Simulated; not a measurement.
# PbO (Litharge) (P4/nmm): notebook

Runs on PbO (Litharge). Level: PBEsol. Tasks: dielectric tensor, phonons.

Program: an electronic-structure code. These are calculated values, not measurements. Logs are shortened: lines on timing, memory, paths and dates and some standing lists are left out, and cuts for length are marked.

## Step 1: Starting point

Symmetry: P4/nmm, No. 129, tetragonal system. Conventional cell: a = 3.990 Å, b = 3.990 Å, c = 5.010 Å, α = 90.00°, β = 90.00°, γ = 90.00°. Pb (site symmetry 4mm) has 4 O at 2.33 Å as nearest neighbours. O (site symmetry -4m2) has 4 Pb at 2.33 Å as nearest neighbours.

## Step 2: Dielectric tensor, PBEsol

input.yaml reads:

```yaml
crystal:
  lattice:
    - [3.99, 0.0, 0.0]
    - [0.0, 3.99, 0.0]
    - [0.0, 0.0, 5.01]
  atoms:
    - { symbol: Pb, position: [0.5, 0.0, 0.76] }
    - { symbol: Pb, position: [0.0, 0.5, 0.24] }
    - { symbol: O, position: [0.5, 0.5, 0.0] }
    - { symbol: O, position: [0.0, 0.0, 0.0] }
kpoints:
  mp_grid: { grid: [7, 7, 6] }
scf:
  occupations: { method: fixed }
hamiltonian:
  xc: pbesol
  pseudopotentials: { kind: all_electron, datasets: crystal }
output: {}
dielectric: {}
```

Potentials or basis: all-electron PAW datasets made for the crystal.

Run with:

```sh
> dft run input.yaml --threads 2 --pin off --max-ram 8192MiB --backend cpu --events-out ev --progress --plain --runs-dir out
```

Standard output:

```text
Warning: RAYON_NUM_THREADS=2 ignored (pool sized by the plan → 2); use --threads N
hamiltonian.pseudopotentials.datasets: crystal makes datasets for this crystal and solves the spheres of its atoms anew in each pass: cutoff 360.0 eV, the density's 1440.0 eV; for an error of 0.50 meV an atom under PBE, 2.0 meV for the cell; an energy difference from a run of another recipe may be off by several times the error for the cell, under r2SCAN by more, where some 0.1 meV an atom stays at smaller errors; in a run that uses the all-electron wave functions in the spheres, carries its plane waves along with the cell (elastic.basis: deformed) or is on a recipe of such a run or, without exact exchange, of a hybrid, they include no finite-basis correction of the energy (for plane waves above the cutoff): energies differ from those of runs with it by up to 1.1 meV an atom at a dataset_error of 0.2 meV (4 under r2SCAN), and by more at a larger error or with an open f shell (one dataset_recipe, of a run without it, keeps both alike, but for a hybrid, which always has it); O in spheres of 1.032 Å, 6 of its electrons in bands; Pb in spheres of 1.291 Å, 14 of its electrons in bands, 8 on its site; only band paths and densities of states list, in semicore columns, the levels of the semicore shells that are solved separately: 5s of Pb, 5p of Pb
Engine: dft, aarch64-unknown-linux-gnu
Pseudopotentials: kind: all_electron
Pseudopotential: Pb, paw, valence charge 22, recommended cutoff 360 eV (normal), crystal/all_electron/pbesol/scalar/gaussian/Pb, Koelling and Harmon's equation, gaussian nucleus
Pseudopotential: O, paw, valence charge 6, recommended cutoff 360 eV (normal), crystal/all_electron/pbesol/scalar/gaussian/O, Koelling and Harmon's equation, gaussian nucleus
Functional definition: PBEsol
  exchange = pbesol_x
  correlation = pbesol_c
davidson cushion auto → on  (no smearing: the cushion is to keep the highest requested band from converging to the state above it; pin scf.eigensolver.cushion to override)
Crystal: 4 atoms, lattice volume = 79.760 Å³
Basis set: ecut = 360 eV, 1231 PW (Γ), exchange–correlation on 60×60×64 points (8 copies of the dense FFT grid, shifted against one another)
Bands: 24, of which v1, the nominal top of the filled ones, is band 20 counted from 1 (19 counted from 0)
Symmetry: 16 space group operations
k-points: 88 of 294 (irreducible under 2 space group operations, time reversal used)
Non-local potential: Pb, projectors of the file, l = 0: 1, l = 1: 1, l = 2: 2
Non-local potential: O, projectors of the file, l = 0: 1, l = 1: 2
PAW form: soft (Blöchl's): semilocal exchange-correlation on the pseudo side does not see the compensation charge
PAW one-centre angular grid: Pb, 590 points (default); XC on its mesh's 1789 points in the sphere
PAW one-centre angular grid: O, 110 points (default); XC on its mesh's 1955 points in the sphere
Initial density: superposition of atomic densities (neutral atoms: chi_scale 0, normalization atom)
Initial wavefunctions: pseudopotential atomic-orbital guess
Functional: x = pbesol(κ = 0.804, μ = 0.12345679012345678), c = pbesol(β = 0.046)
iter 1 solved again at ethr=4.30e-2 eV; its pass at ethr=1.00e-1 eV (dr2=1.72e1 eV) is discarded
SCF iter   1: F=—  HF=-1139917.245665 eV  |F-HF|=—  |Δ(HF+E_count)|=         —  Δρ=1.32e-1  dr2=1.73e1  ethr=4.30e-2  ⟨swp⟩=2.0  Hψ=10486  notcnv=0
preconditioner: auto → Resta (q_TF=auto, 2.432 Å⁻¹)  ε∞=3.8  [insulator: Δε(μ)=3.015 eV  Ē_g=15.605 eV  n_scr=18 (ndim 8)  ℏωp=26.3 eV  f_vac=0.000  ε∞_Penn≈3.8]
iter 2 solved again at ethr=3.06e-3 eV; its pass at ethr=4.30e-2 eV (dr2=1.23e0 eV) is discarded
SCF iter   2: F=—  HF=-1139913.683044 eV  |F-HF|=—  |Δ(HF+E_count)|=    3.56e0  Δρ=5.74e-2  dr2=1.26e0  ethr=3.06e-3  ⟨swp⟩=2.2  Hψ=10046  notcnv=0  defer=3
SCF iter   3: F=—  HF=-1139913.321021 eV  |F-HF|=—  |Δ(HF+E_count)|=   3.62e-1  Δρ=1.91e-2  dr2=3.36e-1  ethr=3.06e-3  ⟨swp⟩=3.0  Hψ=5293  notcnv=0
SCF iter   4: F=—  HF=-1139913.242084 eV  |F-HF|=—  |Δ(HF+E_count)|=   7.89e-2  Δρ=7.83e-3  dr2=3.50e-2  ethr=8.40e-4  ⟨swp⟩=3.0  Hψ=5006  notcnv=0
SCF iter   5: F=—  HF=-1139913.240504 eV  |F-HF|=—  |Δ(HF+E_count)|=   1.58e-3  Δρ=1.68e-3  dr2=1.37e-3  ethr=8.75e-5  ⟨swp⟩=2.3  Hψ=5293  notcnv=0
SCF iter   6: F=—  HF=-1139913.241033 eV  |F-HF|=—  |Δ(HF+E_count)|=   5.30e-4  Δρ=7.72e-4  dr2=7.05e-4  ethr=3.43e-6  ⟨swp⟩=3.0  Hψ=5868  notcnv=0
SCF iter   7: F=—  HF=-1139913.240998 eV  |F-HF|=—  |Δ(HF+E_count)|=   3.47e-5  Δρ=3.54e-4  dr2=1.37e-4  ethr=1.76e-6  ⟨swp⟩=2.5  Hψ=4724  notcnv=0
SCF iter   8: F=—  HF=-1139913.240983 eV  |F-HF|=—  |Δ(HF+E_count)|=   1.55e-5  Δρ=3.23e-5  dr2=9.65e-7  ethr=3.42e-7  ⟨swp⟩=3.0  Hψ=5839  notcnv=0
SCF iter   9: F=—  HF=-1139913.240984 eV  |F-HF|=—  |Δ(HF+E_count)|=   4.97e-7  Δρ=1.99e-5  dr2=4.14e-7  ethr=2.41e-9  ⟨swp⟩=3.2  Hψ=6215  notcnv=0
SCF iter  10: F=—  HF=-1139913.240983 eV  |F-HF|=—  |Δ(HF+E_count)|=   4.19e-8  Δρ=2.86e-6  dr2=6.63e-9  ethr=1.04e-9  ⟨swp⟩=3.0  Hψ=5161  notcnv=0
SCF iter  11: F=—  HF=-1139913.240983 eV  |F-HF|=—  |Δ(HF+E_count)|=   1.16e-9  Δρ=6.04e-7  dr2=3.36e-10  ethr=1.66e-11  ⟨swp⟩=3.1  Hψ=5496  notcnv=0
SCF iter  12: F=-1139913.240983 eV  HF=-1139913.240983 eV  |F-HF|=2.33e-10  |Δ(HF+E_count)|=    0.00e0  Δρ=1.31e-7  dr2=1.97e-11  ethr=1.00e-12  ⟨swp⟩=3.1  Hψ=5483  notcnv=0
SCF 1 converged in 12 iterations: F = -1139913.240983 eV  dr2 = 1.97e-11
the response reads at least the filled bands of the reference SCF and the lowest empty band at each k-point, and that SCF's band table does not vouch for those bands. The notice of the band table in this run's record says why
NSCF: frozen V_eff on 6 k-points
DFPT response loops at Γ: preconditioner auto → Resta (q_TF=auto, 2.432 Å⁻¹)  ε∞=6.6 (no band partly filled); β = 1.00, the filter's whole step (`scf.mixing.beta` (0.50) is not read by the response loops at its default; to damp them type it under 1.00, their step now; it binds the ground state too); Broyden in place of MSR1
WARN: field response: ε∞, Z* and everything formed from them stand on the 7×7×6 k-mesh, whose period is 14.86 times the interband length at k = (0.4286, 0.4286, 0.0000), direct gap 2.334 eV, 14 or more, which is no proof that they serve; points inside a basis were not begun: none includes the bands' part inside the spheres of datasets made for the crystal
SCF converged after 12 iterations
Free energy (F): -1139913.240983 eV
Harris-Foulkes:  -1139913.240983 eV  (|F-HF|=2.33e-10)
Internal energy: -1139913.240983 eV  (E = F + TS)
E sigma→0 (E₀):  -1139913.240983 eV
Past the cutoff: waves up to 1.5 times it would add -0.000154 eV an atom, which no energy here includes
By the cutoff:   a pressure is off by up to 0.011 GPa (6 times that energy over an atom's volume, and 0.004 GPa: a bound that held against runs at twice the plane waves)
Past the cutoffs: a stress includes 0.0025 GPa for waves and charges beyond them
In the spheres:  the bands' charges fall short by 1.0e-5 e at most (sound up to 1e-3), those of shells solved beside the bands by 1.0e-7 e (sound up to 5e-4)
Fermi energy:    11.878453 eV
--- Per-component energies (eV) ---
  E_band       = 33.123265
  E_kinetic    = 641.901190
  E_local      = -7794.577309  (includes V_loc(G=0)·N_el)
  E_nonlocal   = 678.744072
  E_hartree    = 3701.662551
  E_xc         = -284.316243
  E_vxc        = -353.179549  (∫ρ·V_xc dr)
  E_paw        = -1148542.816029  (= ΣΔE_a)
  E_vpaw       = -19012.482524  (= ΣTr[D̂ρ^β])
  E_ewald      = -6783.231353
  E_smearing   = -0.000000  (= −TS)
  E_closure    = 18469.392138  (closes the sum)
  Σ components = -1139913.240983   (vs F -1139913.240983, Δ=0.00e0)
  The terms above E_closure are by the made datasets' own strengths, without shells solved beside the bands.
--- Band table (eV; the first three rows and the last of 88) ---
  k-point 0: bands = ["-6.3119", "-5.7935", "-4.0633", "-4.0633", "-3.9987", "-3.9917", "-3.9120", "-3.8371", "-3.8371", "-3.8342", "-3.8127", "-2.4752", "4.7301", "5.1404", "7.6853", "7.6853", "10.2314", "10.3117", "10.3117", "11.8785", "14.2461", "17.4025", "17.4045", "17.4045"]
  k-point 1: bands = ["-6.3053", "-5.7890", "-4.0521", "-4.0521", "-4.0008", "-3.9873", "-3.9061", "-3.8507", "-3.8507", "-3.8385", "-3.8188", "-2.4714", "4.0210", "6.0218", "7.7261", "7.7261", "10.2206", "10.3054", "10.3054", "11.7343", "14.0380", "16.7353", "16.7353", "17.1902"]
  k-point 2: bands = ["-6.2920", "-5.7799", "-4.0235", "-4.0235", "-4.0189", "-3.9612", "-3.8907", "-3.8840", "-3.8840", "-3.8503", "-3.8343", "-2.4638", "3.4380", "7.0330", "7.8109", "7.8109", "10.1993", "10.2907", "10.2907", "11.2817", "13.8424", "16.0341", "16.0341", "16.4401"]
  k-point 87: bands = ["-5.9714", "-5.9489", "-3.9677", "-3.9653", "-3.9031", "-3.8853", "-3.8469", "-3.8356", "-3.8310", "-3.8283", "-3.1109", "-3.0140", "3.7545", "3.8623", "8.2093", "8.4539", "9.9543", "10.2271", "10.6608", "10.9043", "13.5969", "13.6136", "17.0379", "17.3010"]
--- Dielectric response (ions clamped): 2 representative field directions + reference, on 88 of 294 k-points (Σ response iterations 21) ---
  k mesh reduced under 2 symmetry operations, with k and −k counted as one. Each operation leaves every solved perturbation unchanged. A smaller set is not considered because the run solves the response to a homogeneous field
  ε∞ (high-frequency dielectric tensor):
        6.998594     0.000000     0.000000
        0.000000     6.998594     0.000000
        0.000000     0.000000     6.391522
  Born effective charges Z* (e; rows j = field, columns β = displacement):
    site 0:
         3.15577    0.00000   -0.00000
         0.00000    3.15577   -0.00000
         0.00000    0.00000    2.32602
    site 1:
         3.15577   -0.00000    0.00000
         0.00000    3.15577    0.00000
         0.00000    0.00000    2.32602
    site 2:
        -3.15577    0.00000    0.00000
        -0.00000   -3.15577   -0.00000
         0.00000    0.00000   -2.32602
    site 3:
        -3.15577    0.00000   -0.00000
        -0.00000   -3.15577   -0.00000
         0.00000    0.00000   -2.32602
  Z* charge neutrality: 2.811e-4 e pre-enforcement
  k-mesh period / interband length: 27.9 Å / 1.88 Å = 14.86 at k = (0.4286, 0.4286, 0.0000), direct gap 2.334 eV — 14 or more, which is no proof of convergence
```

It took 2.4 min on 2 threads of Arm Neoverse V2, shared host; peak memory 2.2 GiB.

What came out:

| Item | Value |
| --- | --- |
| Free energy | -1139913.2410 eV |
| Band gap on the k mesh | 1.36 eV, indirect (least direct gap 2.30 eV) |
| Electronic dielectric tensor (diagonal) | 7.00, 7.00, 6.39 |
| Born charges (mean of the diagonal) | Pb +2.88; O -2.88 e |

Levels at points of the mesh, in eV from the valence-band top:
```tsv
k point	band 18	band 19	band 20	band 21	band 22	band 23
(0.00, 0.00, 0.00)	-1.57	-1.57	0.00	2.37	5.52	5.53
(0.00, 0.00, -0.50)	-1.60	-1.60	-0.93	1.96	3.90	3.90
```

Electronic dielectric tensor:
```
7.00 0.00 0.00
0.00 7.00 0.00
0.00 0.00 6.39
```

Born effective charge tensors (e):
atom 1, Pb
```
3.16 0.00 0.00
0.00 3.16 0.00
0.00 0.00 2.33
```
atom 2, Pb
```
3.16 0.00 0.00
0.00 3.16 0.00
0.00 0.00 2.33
```
atom 3, O
```
-3.16  0.00  0.00
 0.00 -3.16  0.00
 0.00  0.00 -2.33
```
atom 4, O
```
-3.16  0.00  0.00
 0.00 -3.16  0.00
 0.00  0.00 -2.33
```

Caveat: spin-orbit coupling is left out, which as a rule narrows the gap of such compounds by several tenths of an eV; an odd mesh through Γ misses points on the zone boundary, where band edges often lie. As with any semilocal functional, this PBEsol gap is likely too small.

(Continued in part 2 of 2.)
